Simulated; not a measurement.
## HfH2: stationary points along a deformation path

These are results of DFT PBEsol, scalar-relativistic, plane waves, PAW, not measurements. Settings: plane waves to 420 eV, k-mesh 22×22×22 (Γ-centred), Gaussian smearing 0.15 eV. Spin–orbit coupling is left out, which can shift energies with elements as heavy as these. No spin polarisation. Energies are free energies at this smearing, counted from the undisturbed cell; pressure is positive in compression.

Zero of the scan (as given, not relaxed at this level; it stands at -5.1 GPa, and it needn't be the usual structure):

```
Hf H
1.0
    -1.73900    1.73900    2.18050
     1.73900   -1.73900    2.18050
     1.73900    1.73900   -2.18050
Hf H
1 2
Direct
  0.00000 0.00000 0.00000
  0.75000 0.25000 0.50000
  0.25000 0.75000 0.50000
```

At fixed volume and fractional coordinates, lengths along (0.000, 0.000, 1.000) are scaled against those across it; ρ is that ratio over its starting value. V = 8.792 Å³/atom. Δσ is the stress along the axis less the mean stress across it (compression positive).

```csv
ρ,ΔE (meV/atom),Δσ (GPa),space group
0.800,74.9,22.15,I4/mmm
0.850,34.7,14.30,I4/mmm
0.920,6.3,5.65,I4/mmm
0.960,0.5,1.89,I4/mmm
1.000,0.0,-1.05,I4/mmm
1.050,4.1,-3.15,I4/mmm
1.100,8.9,-1.84,I4/mmm
1.200,5.7,2.68,I4/mmm
1.300,3.1,-2.03,I4/mmm
```

Task: How does the stress give the slope of the energy, and where is the energy stationary?

Result: Along the path d ln(length) is 2/3 d ln ρ on the axis and −1/3 d ln ρ across it, so dE/d ln ρ = −(2/3) V Δσ: the energy falls with ρ where Δσ is positive. Δσ vanishes or changes sign between ρ = 0.960 and 1.000, a minimum (near 0.99 by linear interpolation); between ρ = 1.100 and 1.200, a maximum (near 1.14 by linear interpolation); between ρ = 1.200 and 1.300, a minimum (near 1.26 by linear interpolation). Pairs of stationary points between two samples would go unseen, and could change a minimum read from distant neighbours into a maximum.

Task: Integrate that slope from ρ = 1 to 0.850 by the trapezoid rule.

Result: With V/N in Å³ and 1 eV/Å³ = 160.2 GPa the slopes at ρ = 1.000, 0.960, 0.920, 0.850 are 38, -69, -207, -523 meV/atom per unit of ln ρ. The steps add 0.6 + 5.9 + 28.9 = 35.4 meV/atom, against 34.7 from the energies; the trapezoid rule misses the curvature of the slope within each step.

In a metal these slopes depend on the k mesh and the smearing.

Time and hardware: 9 of the runs behind this (PBEsol single point; inputs of 3 atoms) took 20 to 34 s of wall time each (median 24 s), on one thread of Arm Neoverse V1. Launch command: `dft run input.yaml --threads 1 --pin off --max-ram 2560MiB --backend cpu --events-out ev --progress --plain --runs-dir out`. The hosts were shared with other jobs. The program was a development build.
